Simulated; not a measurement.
# PbClF: the band gap up the ladder of functionals

An exercise on one series of results from a longer session: the logs are not shown, and one member is left open.

The runs shown are made with an electronic-structure code. PAW datasets, plane waves. Computed at 0 K without zero-point motion; spin polarisation is off.

## The structure to begin with

The cell was relaxed beforehand with r2SCAN+rVV10.

Space group P4/nmm (No. 129), tetragonal; conventional cell a = 4.087 Å, c = 7.188 Å, 20.01 Å³ an atom. Pb has 4 F at 2.52 Å and 5 Cl at 3.07–3.19 Å; Cl has 5 Pb at 3.07–3.19 Å and 4 F at 3.25 Å; F has 4 Pb at 2.52 Å and 4 F at 2.89 Å and 4 Cl at 3.25 Å.

Structure file:

```
Pb Cl F
1.0
     4.08688    0.00000    0.00000
     0.00000    4.08688    0.00000
     0.00000    0.00000    7.18800
Pb Cl F
2 2 2
Direct
  0.00000 0.50000 0.79440
  0.50000 0.00000 0.20560
  0.50000 0.00000 0.64914
  0.00000 0.50000 0.35086
  0.50000 0.50000 0.00000
  0.00000 0.00000 0.00000
```

Set-up of the first run:

File input.yaml:

```yaml
crystal:
  lattice:
    - [4.0868776589, 0.0, 0.0]
    - [0.0, 4.0868776589, 0.0]
    - [0.0, 0.0, 7.1879963857]
  atoms:
    - { symbol: Pb, position: [0.0, 0.5, 0.7943985593] }
    - { symbol: Pb, position: [0.5, 0.0, 0.2056014407] }
    - { symbol: Cl, position: [0.5, 0.0, 0.6491398793] }
    - { symbol: Cl, position: [0.0, 0.5, 0.3508601207] }
    - { symbol: F, position: [0.5, 0.5, 0.0] }
    - { symbol: F, position: [0.0, 0.0, 0.0] }
kpoints:
  mp_grid: { grid: [6, 6, 4] }
  band_path:
    path:
      - [[0.0, 0.0, 0.0], [-5.75512914446e-51, 0.5, 0.0], [0.5, 0.5, 0.0], [0.0, 0.0, 0.0], [0.0, 0.0, 0.5], [-5.75512914446e-51, 0.5, 0.5], [0.5, 0.5, 0.5], [0.0, 0.0, 0.5]]
      - [[-5.75512914446e-51, 0.5, 0.0], [-5.75512914446e-51, 0.5, 0.5]]
      - [[0.5, 0.5, 0.0], [0.5, 0.5, 0.5]]
    npoints: 10
hamiltonian:
  xc: pbe
scf:
  occupations: { method: fermi_dirac, width: 0.02 }
  n_extra_bands: 5
output:
  forces: true
  stress: true
  eigenvalues: true
```

On the command line:

```sh
dft run input.yaml --threads 2 --pin off --max-ram 29491MiB --backend cpu --events-out ev --progress --plain --runs-dir out
```

Steps of the session up to this table: PBE bands along the symmetry lines; Single point with r2SCAN; Single point with HSE06; PBE+SOC; PBE0 at the same geometry; Single point with LDA; DDH-PBE0; r2SCAN0.

One of the session's tables, all rows but one given; the rest of the session is left out.

| level | gap (eV) |
| --- | --- |
| PBE | 3.47 |
| r2SCAN | 3.91 |
| HSE06 | 4.52 |
| PBE+SOC | 3.14 |
| PBE0 | ? |
| LDA | 3.20 |
| DDH-PBE0 | 4.97 |
| r2SCAN0 | 5.52 |

Q: Estimate the row for PBE0 from the others.

**Answer.** gap (eV): 5.22. In the column «gap (eV)» it lies between DDH-PBE0 (4.97) and r2SCAN0 (5.52).

Meshes: PBE 6×6×4, r2SCAN 6×6×4, HSE06 4×4×2, PBE+SOC 6×6×4, PBE0 4×4×2, LDA 6×6×4, DDH-PBE0 4×4×2, r2SCAN0 4×4×2

The gap runs from 3.14 eV (PBE+SOC) to 5.52 eV (r2SCAN0). Against HSE06, PBE is short by 1.05 eV, at 77 % of it, and r2SCAN 86 %. PBE0 lies 0.70 eV above HSE06, which differs from it by screening the long-range exchange. The levels disagree on whether the gap is direct.

Limits of these values: Warnings in the runs' records: stress scf threshold loose, stress exchange threshold loose.

Run times: 8 timed runs behind this (inputs of 6 atoms) needed 3.5 to 43 s of wall time each (median 21 s), on 2 threads of AMD EPYC 7R13 (Zen 3), plus one NVIDIA H100 GPU for 5 of the runs. Among them: LDA single point, 3.5 s on 2 threads; PBE band structure, 5.8 s on 2 threads; r2SCAN single point, 7.5 s on 2 threads; HSE06 single point, 28 s on one NVIDIA H100 GPU, with 2 threads; r2SCAN0 single point, 29 s on one NVIDIA H100 GPU, with 2 threads; PBE0 single point, 39 s on one NVIDIA H100 GPU, with 2 threads. The times give a sense of scale, and aren't a controlled comparison. The hosts were shared, and the program was a development build.
